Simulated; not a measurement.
# ZrO2: scans of the energy surface, part 2 of 4

This session takes ZrO2 and sets out to disturb the structure and relax it again and break the symmetry and see whether a relaxation comes back.

DFT r2SCAN, scalar-relativistic, plane waves, PAW. The steps go on from the part before.

**5. Relaxation of the disturbed structure**

The COD entry's cell or inner coordinates are ideal or old and differ from later refinements, so a difference from it is no clean test against experiment.

Input file input.yaml:

```yaml
crystal:
  lattice:
    - [0.0995256432, -2.6475631686, -2.2408864165]
    - [-2.7291282729, 0.2040682019, -2.3454289751]
    - [2.7292236428, 2.9612862144, -4.8950215219]
  atoms:
    - { symbol: Zr, position: [-0.0142575638, 0.0493469284, -0.0108498194] }
    - { symbol: Zr, position: [0.5038578489, 0.5002772445, 0.49530535] }
    - { symbol: O, position: [0.1674214283, 0.042630483, 0.6635922592] }
    - { symbol: O, position: [0.5851951445, 0.6985929389, 0.0968154541] }
    - { symbol: O, position: [0.4255297706, 0.3436556011, 0.8755522458] }
    - { symbol: O, position: [0.8322533715, 0.8654968042, 0.3795845103] }
basis:
  ecutwfc: 500
kpoints:
  mp_grid: { grid: [6, 6, 8] }
hamiltonian:
  xc: r2scan
scf:
  occupations: { method: gaussian, width: 0.05 }
output:
  forces: true
  stress: true
  eigenvalues: true
  write_density: true
  write_potential: true
  elf: true
  volumetric_format: npy
relax:
  adjacent_minimum: "off"
  f_tol: 0.01
  max_steps: 80
  cell: { stress_tol: 0.1 }
```

Started as:

```console
$ dft run input.yaml --threads 2 --pin off --max-ram 5120MiB --backend cpu --events-out ev --progress --plain --runs-dir out
```

The program printed:

```text
Warning: RAYON_NUM_THREADS=2 ignored (pool sized by the plan → 2); use --threads N
Engine: dft, x86_64-unknown-linux-gnu
Pseudopotentials: kind: paw
Pseudopotential: Zr, paw, valence charge 12, recommended cutoff 500 eV (meta_gga), Zr.paw
Pseudopotential: O, paw, valence charge 6, recommended cutoff 500 eV (meta_gga), O.paw
Functional definition: r2SCAN
  parameter k0 = 0.174
  parameter k1 = 0.065
  parameter a1 = 4.9479
  exchange = r2scan_x(k0 = k0, k1 = k1, a1 = a1)
  correlation = r2scan_c
Crystal: 6 atoms, lattice volume = 72.267 Å³
Basis set: ecut = 500 eV, 1847 PW (Γ), exchange–correlation on 108×108×192 points (64 copies of the dense FFT grid, shifted against one another)
Bands: 30, of which v1, the nominal top of the filled ones, is band 24 counted from 1 (23 counted from 0)
Symmetry: 1 space group operations
Space group: P1 (ITA 1), of the structure as read, at distance tolerance 4.2e-5 Å
k-points: 148 of 288 (time reversal used)
Non-local potential: Zr, projectors of the file, l = 0: 3, l = 1: 2, l = 2: 2, l = 3: 2
Non-local potential: O, projectors of the file, l = 0: 2, l = 1: 2, l = 2: 1
PAW form: soft (Blöchl's): semilocal exchange-correlation on the pseudo side does not see the compensation charge
PAW frozen core: Zr, regenerated for the run's functional (the file was generated under x = pbe(κ = 0.804, μ = 0.2195149727645171), c = pbe(β = 0.06672455060314922))
PAW frozen core: O, regenerated for the run's functional (the file was generated under x = pbe(κ = 0.804, μ = 0.2195149727645171), c = pbe(β = 0.06672455060314922))
PAW one-centre angular grid: Zr, 590 points (default); XC on 160 Gauss nodes
PAW one-centre angular grid: O, 302 points (default); XC on 160 Gauss nodes
Initial density: superposition of atomic densities (neutral atoms: chi_scale 0, normalization atom), corrected by the library's trained network
Initial wavefunctions: pseudopotential atomic-orbital guess
Functional: x = r2scan, c = r2scan; τ floored in thin density (d = 2e-4 eV/Å³)
SCF iter   1: F=—  HF=-10672.933101 eV  |F-HF|=—  |Δ(HF+E_count)|=         —  Δρ=1.98e-2  dr2=3.97e-1  dr2_τ=3.79e-1  ethr=1.77e-3  ⟨swp⟩=5.7  Hψ=17895  notcnv=0
preconditioner: auto → Resta (q_TF=auto, 2.548 Å⁻¹)  ε∞=3.9  [insulator: Δε(μ)=2.142 eV  Ē_g=16.879 eV  σ=0.050 eV  W_gap=1.00  n_scr=22 (ndim 8)  ℏωp=29.0 eV  f_vac=0.026  D(μ)=0.00/eV (n_scr^D=0)  ε∞_Penn≈3.9]
SCF iter   2: F=—  HF=-10673.005492 eV  |F-HF|=—  |Δ(HF+E_count)|=   7.24e-2  Δρ=8.41e-3  dr2=2.04e-2  dr2_τ=1.62e-2  ethr=8.27e-4  ⟨swp⟩=2.0  Hψ=8224  notcnv=0  defer=225
SCF iter   3: F=—  HF=-10673.004080 eV  |F-HF|=—  |Δ(HF+E_count)|=   1.41e-3  Δρ=3.57e-3  dr2=6.07e-3  dr2_τ=5.53e-4  ethr=4.25e-5  ⟨swp⟩=2.5  Hψ=7715  notcnv=0  defer=225
SCF iter   4: F=—  HF=-10673.003378 eV  |F-HF|=—  |Δ(HF+E_count)|=   7.02e-4  Δρ=7.31e-4  dr2=2.76e-4  dr2_τ=4.71e-5  ethr=1.26e-5  ⟨swp⟩=2.0  Hψ=7646  notcnv=0  defer=225
SCF iter   5: F=—  HF=-10673.003407 eV  |F-HF|=—  |Δ(HF+E_count)|=   2.96e-5  Δρ=3.84e-4  dr2=9.84e-5  dr2_τ=1.47e-5  ethr=5.75e-7  ⟨swp⟩=2.0  Hψ=6599  notcnv=0  defer=225
SCF iter   6: F=—  HF=-10673.003402 eV  |F-HF|=—  |Δ(HF+E_count)|=   4.90e-6  Δρ=1.04e-4  dr2=7.77e-6  dr2_τ=7.13e-7  ethr=2.05e-7  ⟨swp⟩=2.0  Hψ=6339  notcnv=0  defer=225
SCF iter   7: F=—  HF=-10673.003403 eV  |F-HF|=—  |Δ(HF+E_count)|=   7.53e-7  Δρ=4.63e-5  dr2=1.78e-6  dr2_τ=1.05e-7  ethr=1.62e-8  ⟨swp⟩=2.0  Hψ=6587  notcnv=0  defer=225
SCF iter   8: F=—  HF=-10673.003403 eV  |F-HF|=—  |Δ(HF+E_count)|=   2.30e-7  Δρ=1.86e-5  dr2=2.47e-7  dr2_τ=1.84e-8  ethr=3.70e-9  ⟨swp⟩=2.0  Hψ=5939  notcnv=0  defer=225
SCF iter   9: F=-10673.003403 eV  HF=-10673.003403 eV  |F-HF|=3.04e-9  |Δ(HF+E_count)|=   3.77e-8  Δρ=3.39e-6  dr2=7.52e-9  dr2_τ=1.42e-9  ethr=2.08e-10  ⟨swp⟩=14.0  Hψ=29946  notcnv=0
SCF 1 converged in 9 iterations: F = -10673.003403 eV  dr2 = 7.52e-9
relax step   1: F+E_penalty+E_count = -10673.00340275 eV  Δ(F+E_penalty+E_count) = +0.000e0 eV  max|allowed force component| = 2.856e0 eV/Å  Δτ_max = 0.0000 Å  P = -6.695 GPa  Ω = 72.267 Å³  (9 SCF iters, dr2 threshold 1.00e-7 eV, accepted)
Crystal: 6 atoms, lattice volume = 69.246 Å³
Basis set: ecut = 500 eV, 1763 PW (Γ), exchange–correlation on 108×108×192 points (64 copies of the dense FFT grid, shifted against one another)
Initial density: handed on by an earlier stage of this run
Initial wavefunctions: those handed on with the density
iter 1 solved again at ethr=5.64e-4 eV; its pass at ethr=3.10e-3 eV (dr2=2.71e-1 eV) is discarded
SCF iter   1: F=—  HF=-10675.085060 eV  |F-HF|=—  |Δ(HF+E_count)|=         —  Δρ=2.05e-2  dr2=2.72e-1  dr2_τ=3.08e0  ethr=5.64e-4  ⟨swp⟩=1.0  Hψ=28643  notcnv=0
preconditioner: auto → Resta (q_TF=auto, 2.567 Å⁻¹)  ε∞=4.0  [insulator: Δε(μ)=3.193 eV  Ē_g=17.220 eV  σ=0.050 eV  W_gap=1.00  n_scr=24 (ndim 8)  ℏωp=29.6 eV  f_vac=0.025  D(μ)=0.00/eV (n_scr^D=0)  ε∞_Penn≈4.0]
SCF iter   2: F=—  HF=-10675.140038 eV  |F-HF|=—  |Δ(HF+E_count)|=   5.50e-2  Δρ=8.98e-3  dr2=3.51e-2  dr2_τ=7.84e-3  ethr=5.64e-4  ⟨swp⟩=3.0  Hψ=8709  notcnv=0  defer=2
SCF iter   3: F=—  HF=-10675.144099 eV  |F-HF|=—  |Δ(HF+E_count)|=   4.06e-3  Δρ=3.82e-3  dr2=7.38e-3  dr2_τ=9.92e-4  ethr=7.32e-5  ⟨swp⟩=2.3  Hψ=7108  notcnv=0  defer=10
SCF iter   4: F=—  HF=-10675.145020 eV  |F-HF|=—  |Δ(HF+E_count)|=   9.21e-4  Δρ=1.04e-3  dr2=6.50e-4  dr2_τ=1.08e-4  ethr=1.54e-5  ⟨swp⟩=2.1  Hψ=6291  notcnv=0  defer=10
SCF iter   5: F=—  HF=-10675.145167 eV  |F-HF|=—  |Δ(HF+E_count)|=   1.47e-4  Δρ=3.77e-4  dr2=7.87e-5  dr2_τ=1.25e-5  ethr=1.35e-6  ⟨swp⟩=2.0  Hψ=6694  notcnv=0  defer=10
SCF iter   6: F=—  HF=-10675.145180 eV  |F-HF|=—  |Δ(HF+E_count)|=   1.36e-5  Δρ=1.73e-4  dr2=1.48e-5  dr2_τ=2.79e-6  ethr=1.64e-7  ⟨swp⟩=2.0  Hψ=6583  notcnv=0  defer=10
SCF iter   7: F=—  HF=-10675.145181 eV  |F-HF|=—  |Δ(HF+E_count)|=   9.86e-7  Δρ=3.44e-5  dr2=7.91e-7  dr2_τ=8.34e-8  ethr=3.08e-8  ⟨swp⟩=2.0  Hψ=6395  notcnv=0  defer=10
SCF iter   8: F=-10675.145182 eV  HF=-10675.145182 eV  |F-HF|=4.43e-8  |Δ(HF+E_count)|=   3.81e-7  Δρ=1.39e-5  dr2=9.96e-8  dr2_τ=1.36e-8  ethr=1.25e-9  ⟨swp⟩=11.3  Hψ=33164  notcnv=0
SCF 2 converged in 8 iterations: F = -10675.145182 eV  dr2 = 9.96e-8
relax step   2: F+E_penalty+E_count = -10675.14518164 eV  Δ(F+E_penalty+E_count) = -2.142e0 eV  max|allowed force component| = 1.478e0 eV/Å  Δτ_max = 0.1533 Å  P = -4.556 GPa  Ω = 69.246 Å³  energy of the carried Pulay correction = +2.246e-3 eV  (8 SCF iters, dr2 threshold 6.00e-7 eV, accepted)
Crystal: 6 atoms, lattice volume = 65.353 Å³
Basis set: ecut = 500 eV, 1669 PW (Γ), exchange–correlation on 108×108×192 points (64 copies of the dense FFT grid, shifted against one another)
iter 1 solved again at ethr=3.55e-4 eV; its pass at ethr=3.10e-3 eV (dr2=1.70e-1 eV) is discarded
SCF iter   1: F=—  HF=-10675.967958 eV  |F-HF|=—  |Δ(HF+E_count)|=         —  Δρ=1.72e-2  dr2=1.70e-1  dr2_τ=2.31e0  ethr=3.55e-4  ⟨swp⟩=1.0  Hψ=29197  notcnv=0
preconditioner: auto → Resta (q_TF=auto, 2.592 Å⁻¹)  ε∞=4.0  [insulator: Δε(μ)=4.067 eV  Ē_g=17.655 eV  σ=0.050 eV  W_gap=1.00  n_scr=22 (ndim 8)  ℏωp=30.5 eV  f_vac=0.015  D(μ)=0.00/eV (n_scr^D=0)  ε∞_Penn≈4.0]
SCF iter   2: F=—  HF=-10675.929123 eV  |F-HF|=—  |Δ(HF+E_count)|=   3.88e-2  Δρ=8.40e-3  dr2=3.35e-2  dr2_τ=4.73e-3  ethr=3.55e-4  ⟨swp⟩=3.1  Hψ=9107  notcnv=0
SCF iter   3: F=—  HF=-10675.929639 eV  |F-HF|=—  |Δ(HF+E_count)|=   5.16e-4  Δρ=3.35e-3  dr2=6.19e-3  dr2_τ=9.06e-4  ethr=6.98e-5  ⟨swp⟩=2.4  Hψ=7260  notcnv=0  defer=4
SCF iter   4: F=—  HF=-10675.929918 eV  |F-HF|=—  |Δ(HF+E_count)|=   2.79e-4  Δρ=9.10e-4  dr2=4.12e-4  dr2_τ=6.69e-5  ethr=1.29e-5  ⟨swp⟩=2.0  Hψ=6496  notcnv=0  defer=5
SCF iter   5: F=—  HF=-10675.930044 eV  |F-HF|=—  |Δ(HF+E_count)|=   1.26e-4  Δρ=3.93e-4  dr2=6.77e-5  dr2_τ=8.90e-6  ethr=8.58e-7  ⟨swp⟩=2.0  Hψ=6763  notcnv=0  defer=5
SCF iter   6: F=—  HF=-10675.930068 eV  |F-HF|=—  |Δ(HF+E_count)|=   2.39e-5  Δρ=1.50e-4  dr2=1.08e-5  dr2_τ=2.33e-6  ethr=1.41e-7  ⟨swp⟩=2.1  Hψ=6803  notcnv=0  defer=5
SCF iter   7: F=-10675.930068 eV  HF=-10675.930068 eV  |F-HF|=1.21e-7  |Δ(HF+E_count)|=   5.76e-7  Δρ=3.31e-5  dr2=5.51e-7  dr2_τ=6.51e-8  ethr=1.25e-9  ⟨swp⟩=8.7  Hψ=33750  notcnv=0
SCF 3 converged in 7 iterations: F = -10675.930068 eV  dr2 = 5.51e-7
relax step   3: F+E_penalty+E_count = -10675.93006786 eV  Δ(F+E_penalty+E_count) = -7.849e-1 eV  max|allowed force component| = 7.566e-1 eV/Å  Δτ_max = 0.1387 Å  P = +4.282 GPa  Ω = 65.353 Å³  energy of the carried Pulay correction = +5.287e-3 eV  (7 SCF iters, dr2 threshold 6.00e-7 eV, accepted)
[... 12 lines left out ...]
relax step   4: F+E_penalty+E_count = -10676.11855594 eV  Δ(F+E_penalty+E_count) = -1.885e-1 eV  max|allowed force component| = 3.186e-2 eV/Å  Δτ_max = 0.1033 Å  P = -1.512 GPa  Ω = 66.293 Å³  energy of the carried Pulay correction = +4.537e-3 eV  (7 SCF iters, dr2 threshold 6.00e-7 eV, accepted)
[... 11 lines left out ...]
relax step   5: F+E_penalty+E_count = -10676.12394267 eV  Δ(F+E_penalty+E_count) = -5.387e-3 eV  max|allowed force component| = 4.417e-3 eV/Å  Δτ_max = 0.0074 Å  P = +0.019 GPa  Ω = 65.889 Å³  energy of the carried Pulay correction = +4.858e-3 eV  (6 SCF iters, dr2 threshold 6.00e-7 eV, accepted)
[... 11 lines left out ...]
relax step   6: F+E_penalty+E_count = -10676.11875923 eV  Δ(F+E_penalty+E_count) = +5.183e-3 eV  max|allowed force component| = 4.341e-3 eV/Å  Δτ_max = 0.0000 Å  P = +0.082 GPa  Ω = 65.889 Å³  stress off target by 1.42e-1 GPa  SCF on the basis re-selected at this cell (its energy is not comparable with the rows above)  (7 SCF iters)
[... 9 lines left out ...]
relax step   7: F+E_penalty+E_count = -10676.11875343 eV  Δ(F+E_penalty+E_count) = +5.801e-6 eV  max|allowed force component| = 2.546e-4 eV/Å  Δτ_max = 0.0008 Å  P = +0.001 GPa  Ω = 65.910 Å³  energy of the carried Pulay correction = -1.809e-5 eV  (4 SCF iters, dr2 threshold 5.02e-8 eV, accepted)
iter 1 solved again at ethr=6.55e-9 eV; its pass at ethr=3.10e-3 eV (dr2=3.14e-6 eV) is discarded
SCF iter   1: F=—  HF=-10676.118779 eV  |F-HF|=—  |Δ(HF+E_count)|=         —  Δρ=5.36e-6  dr2=9.48e-9  dr2_τ=3.65e-9  ethr=6.55e-9  ⟨swp⟩=3.8  Hψ=32037  notcnv=0
preconditioner: auto → Resta (q_TF=auto, 2.588 Å⁻¹)  ε∞=4.0  [insulator: Δε(μ)=3.887 eV  Ē_g=17.557 eV  σ=0.050 eV  W_gap=1.00  n_scr=22 (ndim 8)  ℏωp=30.3 eV  f_vac=0.025  D(μ)=0.00/eV (n_scr^D=0)  ε∞_Penn≈4.0]
SCF iter   2: F=—  HF=-10676.118779 eV  |F-HF|=—  |Δ(HF+E_count)|=   8.24e-8  Δρ=2.89e-6  dr2=2.81e-9  dr2_τ=5.43e-10  ethr=1.97e-11  ⟨swp⟩=2.1  Hψ=8021  notcnv=0
SCF iter   3: F=—  HF=-10676.118779 eV  |F-HF|=—  |Δ(HF+E_count)|=  9.62e-10  Δρ=1.34e-6  dr2=8.46e-10  dr2_τ=1.11e-10  ethr=5.85e-12  ⟨swp⟩=2.4  Hψ=6000  notcnv=0
SCF iter   4: F=-10676.118779 eV  HF=-10676.118779 eV  |F-HF|=3.64e-12  |Δ(HF+E_count)|=  2.40e-10  Δρ=2.39e-7  dr2=1.92e-11  dr2_τ=3.76e-12  ethr=1.00e-12  ⟨swp⟩=5.1  Hψ=23365  notcnv=0
SCF 8 converged in 4 iterations: F = -10676.118779 eV  dr2 = 1.92e-11
relax step   8: F+E_penalty+E_count = -10676.11877907 eV  Δ(F+E_penalty+E_count) = -2.564e-5 eV  max|allowed force component| = 2.789e-4 eV/Å  Δτ_max = 0.0000 Å  P = +0.000 GPa  Ω = 65.910 Å³  stress off target by 1.51e-3 GPa  SCF on the basis re-selected at this cell (its energy is not comparable with the rows above)  (4 SCF iters)
basis re-selected at this cell: Δ(F+E_penalty+E_count) = -2.564e-5 eV, ΔP = -0.000 GPa vs the last step (what re-selecting the basis moved, of the pressure what is left beyond the Pulay correction that the steps carried, after the strain that the cell walked since its last selection, with what the two solves' SCF thresholds leave and, on support functions, any second-order correction that the steps lacked; it is no measure of the basis error at this ecutwfc). This SCF's stress stands 1.51e-3 GPa from its target on what of the cell is left free (relax.cell.stress_tol is 1.00e-1 GPa) and its largest allowed force component is 2.79e-4 eV/Å (relax.f_tol is 1.00e-2 eV/Å): within both
SCF converged after 4 iterations
Free energy (F): -10676.118779 eV
Harris-Foulkes:  -10676.118779 eV  (|F-HF|=3.64e-12)
Internal energy: -10676.118779 eV  (E = F + TS)
E sigma→0 (E₀):  -10676.118779 eV
Fermi energy:    13.787860 eV
--- Per-component energies (eV) ---
  E_band       = -160.725991
  E_kinetic    = 1378.845465
  E_local      = -2278.819523  (includes V_loc(G=0)·N_el)
  E_nonlocal   = 338.553470
  E_hartree    = 753.706490
  E_xc         = -611.480444
  E_vxc        = -852.899683  (∫ρ·V_xc dr)
  E_paw        = -6578.984714  (= ΣΔE_a)
  E_vpaw       = -305.416362  (= ΣTr[D̂ρ^β])
  E_aug_tail   = 0.003856  (compensation charges beyond the density's cutoff)
  E_vtau       = 51.593742  (kinetic-family band-sum trace: ∫τ·v_τ [+ j·A + Jᵃ·Aᵃ] dr)
  E_ewald      = -3677.486132
  E_core_change = -0.457247  (= ΣΔE_core)
  E_smearing   = -0.000000  (= −TS)
  E_closure    = -0.000000  (closes the sum)
  Σ components = -10676.118779   (vs F -10676.118779, Δ=0.00e0)
--- Forces (eV/Å), atoms counted from 1 ---
  atom   1  Zr     0.00007278    -0.00027870     0.00015293
  atom   2  Zr     0.00013852     0.00021288    -0.00008591
  atom   3  O     -0.00009118    -0.00000273     0.00000169
  atom   4  O      0.00001114     0.00013064    -0.00008004
  atom   5  O     -0.00002090     0.00005040    -0.00002852
  atom   6  O     -0.00010984    -0.00011155     0.00004011
  max |Σ_I F_I| component: 9.36e-7 eV/Å
--- Stress (GPa, compression-positive) ---
       -0.000379       0.000352      -0.000137
        0.000352       0.000249       0.000139
       -0.000137       0.000139       0.001488
  P = ⅓ Tr σ = 0.0005 GPa (0.005 kbar)
--- Band table (eV; the first three rows and the last of 148) ---
  k-point 0: bands = ["-37.7369", "-37.6878", "-15.5531", "-14.8971", "-14.8971", "-14.8260", "-14.8260", "-14.8260", "-7.3530", "-6.4045", "-5.1259", "-4.8234", "6.5269", "6.5269", "6.5269", "7.5803", "7.5804", "9.2581", "9.3546", "10.1695", "10.1696", "11.2953", "11.2953", "11.2954", "15.7310", "15.7311", "16.3408", "16.3409", "18.4625", "19.0335"]
  k-point 1: bands = ["-37.7350", "-37.6897", "-15.5287", "-14.8944", "-14.8944", "-14.8577", "-14.8287", "-14.8287", "-7.2938", "-6.3998", "-5.1621", "-4.8648", "6.5665", "6.5665", "6.6370", "7.5436", "7.5436", "9.1647", "9.4152", "10.1839", "10.1839", "11.1961", "11.2217", "11.2217", "15.8078", "15.8078", "16.3715", "16.3715", "18.4580", "19.1745"]
  k-point 2: bands = ["-37.7297", "-37.6950", "-15.4578", "-14.9457", "-14.8868", "-14.8868", "-14.8365", "-14.8365", "-7.1291", "-6.4061", "-5.2423", "-4.9757", "6.6804", "6.6804", "6.9485", "7.4349", "7.4349", "8.8926", "9.5881", "10.2392", "10.2392", "10.9317", "11.0299", "11.0299", "16.0010", "16.0010", "16.4346", "16.4346", "18.5252", "19.4875"]
  k-point 147: bands = ["-37.6797", "-37.6797", "-15.4638", "-15.4638", "-15.0953", "-15.0953", "-14.9500", "-14.9500", "-5.9178", "-5.9178", "-5.4484", "-5.4484", "6.9289", "6.9290", "8.0731", "8.0732", "8.1137", "8.1138", "10.2493", "10.2494", "10.6164", "10.6164", "10.6874", "10.6875", "16.4897", "16.4898", "16.7690", "16.7691", "18.6599", "18.6600"]
--- Relaxed structure (6 steps of the walk, 6 accepted, 2 SCFs on fresh bases) ---
  F+E_penalty+E_count = -10676.11877907 eV   max|allowed force component| = 2.789e-4 eV/Å   (the final SCF, on the basis selected at the relaxed cell)
  cell:  # Å, volume = 65.9098 Å³
    - [3.169840718172945e-6, -2.5446586922316805, -2.544651785038678]
    - [-2.5446688916532154, 9.579900817624498e-6, -2.5446593736627183]
    - [2.544655769950061, 2.544666060499814, -5.089314992056807]
  atoms:
    - { symbol: Zr, position: [-1.1385237147852225e-5, 1.2623239279100192e-5, 4.1963476787981565e-7] }
    - { symbol: Zr, position: [0.5000070490269337, 0.4999971554715822, 0.4999985719170324] }
    - { symbol: O, position: [0.1250017772982706, 0.12499595583230427, 0.625000328064343] }
    - { symbol: O, position: [0.6250018442018584, 0.6249976787921988, 0.12499907399507124] }
    - { symbol: O, position: [0.3750007667264563, 0.3749989681217692, 0.8750001704074709] }
    - { symbol: O, position: [0.8749999479836286, 0.874997618642866, 0.37500143598131513] }
```

It took 2.2 min on 2 threads of Intel Xeon 6975P-C (Granite Rapids), shared host; peak memory 0.75 GiB.

The steps of the relaxation:

```csv
step,E - E(step 1) (eV/cell),largest force component (eV/Å),pressure (GPa),volume (Å³)
1,0.0000,2.8560,-6.70,72.27
2,-2.1418,1.4782,-4.56,69.25
3,-2.9267,0.7566,4.28,65.35
4,-3.1152,0.0319,-1.51,66.29
5,-3.1205,0.0044,0.02,65.89
6,-3.1154,0.0043,0.08,65.89
7,-3.1154,0.0003,0.00,65.91
8,-3.1154,0.0003,0.00,65.91
```

Step 1 is the start. Steps 6, 8 each repeat the geometry before them on a plane-wave basis chosen anew, so the energy can jump there without any move.

|  | before | after | change |
| --- | --- | --- | --- |
| a (Å) | 3.470 | 3.599 | +3.7 % |
| b (Å) | 3.604 | 3.599 | -0.2 % |
| c (Å) | 6.339 | 6.233 | -1.7 % |
| α (°) | 78.29 | 73.22 | -6.5 % |
| β (°) | 81.11 | 73.22 | -9.7 % |
| γ (°) | 69.19 | 60.00 | -13.3 % |
| volume (Å³/atom) | 12.04 | 10.98 | -8.8 % |
| shortest distance (Å) | 1.996 | 2.204 | +10.4 % |
| space group (0.01 Å) | P1 | Fm-3m | changed |

Density in a lattice plane of the grid's cell (edges 3.60 and 6.23 Å, at 0.000 of the third edge), which holds Zr.

Ten even steps from ' ' (0.05 e/Å³) to '@' (4.10 e/Å³):
```
@@@@%%==..            ::++@@
####++::                ..==
..::....                  ..
  ....                      
....::..                    
::==**++::..                
::**@@@@++::                
..==##@@**::..              
  ..--==--..                
      ....          ....    
                  ..--==--..
..              ..::**@@##==
::                ::++@@@@**
::                ..::++**==
..                    ..::..
                        ....
....                  ....::
##==..                ::++##
@@@@++::            ..==%%@@
**%%%%==..          ..==%%%%
```
Columns run along the first of these edges and rows up along the second, over one cell in 14 and 20 even steps from the bottom left corner. Atoms in the plane (fractional): Zr at (1.00, 0.00).

ELF in the same plane.

Values, 12 rows by 6 columns:
```
0.77 0.81 0.07 0.20 0.11 0.50
0.25 0.23 0.04 0.20 0.20 0.04
0.67 0.76 0.42 0.05 0.06 0.12
0.79 0.76 0.79 0.20 0.02 0.20
0.62 0.81 0.81 0.20 0.08 0.07
0.08 0.57 0.57 0.08 0.57 0.57
0.62 0.07 0.08 0.20 0.81 0.81
0.79 0.20 0.02 0.20 0.79 0.76
0.67 0.12 0.06 0.05 0.42 0.76
0.25 0.04 0.20 0.20 0.04 0.23
0.77 0.50 0.11 0.20 0.07 0.81
0.00 0.83 0.06 0.08 0.06 0.83
```
Columns run along the first of these edges and rows up along the second, over one cell in 6 and 12 even steps from the bottom left corner. Atoms in the plane (fractional): Zr at (1.00, 0.00).

Both are smooth fields of the valence electrons: close to the nuclei they are not physical.

Outside the cores ELF peaks at 0.83 in the shell around O, 0.6 Å from O.

[end of part 2 of 4]
